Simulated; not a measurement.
# Ca on a Ga site in GaN

Theory: DFT PBE, scalar-relativistic, plane waves, PAW. Settings: 420 eV cutoff, 2×2×2 k-mesh, Gaussian smearing of 0.01 eV, collinear spin in charge 0 alone.

Host crystal, relaxed:

```yaml
crystal:
  lattice:
    - [3.21837, 0.00000, 0.00000]
    - [-1.60919, 2.78719, 0.00000]
    - [0.00000, 0.00000, 5.24317]
  atoms:
    - { symbol: Ga, position: [0.66667, 0.33333, 0.49913] }
    - { symbol: Ga, position: [0.33333, 0.66667, 0.99913] }
    - { symbol: N, position: [0.66667, 0.33333, 0.87587] }
    - { symbol: N, position: [0.33333, 0.66667, 0.37587] }
```

Supercell of 72 atoms, rows in host cell vectors: -3 -3 0; 3 0 0; 0 0 2. Atoms relax at the host's cell from a start displaced at random by 0.06 Å near the defect, so other minima may exist. The cell is small, so energies carry finite-size errors of tenths of an eV. The host's Kohn–Sham gap is 1.71 eV. Atoms are taken from and returned to the elements' standard states. Charged cells are corrected for image charges with the computed static dielectric tensor (mean 10.9) and aligned with the host's potential at far atoms (alignment terms reach 0.06 eV; the program doubts the alignment in some charges, where it is up to 0.06 eV). No band-filling term is added, and the Fermi level counts from the host's valence band top.

Defect: Ca on a Ga site set at (0.667, 0.333, 0.499) of the host cell. Before relaxation its nearest neighbours are 3 N at 1.97 Å, 1 N at 1.98 Å.

| charge | E_f at the valence band top (eV) | over the neutral state (eV) | moment (μB) | largest move (Å) | atoms near the site |
| --- | --- | --- | --- | --- | --- |
| 0 | 1.76 | 0.00 | 1.00 | 0.29 | 3 N at 2.23 Å, 1 N at 2.25 Å |
| -1 | 2.08 | 0.32 | 0.00 | 0.26 | 3 N at 2.21 Å, 1 N at 2.24 Å |

Among the charges computed the stable one is 0 at the valence band top, changing to -1 at 0.32 eV. In charge 0 the cell has partly filled bands: a level of the defect may be part filled, the carrier may sit in the host's bands, or levels may cross between the k points, so transitions that involve it are doubtful.

Cost: 3 runs of about 2.4 core-hours in all, on Intel Xeon Processor @ 2.50GHz (Skylake/Cascade Lake) (shared hosts).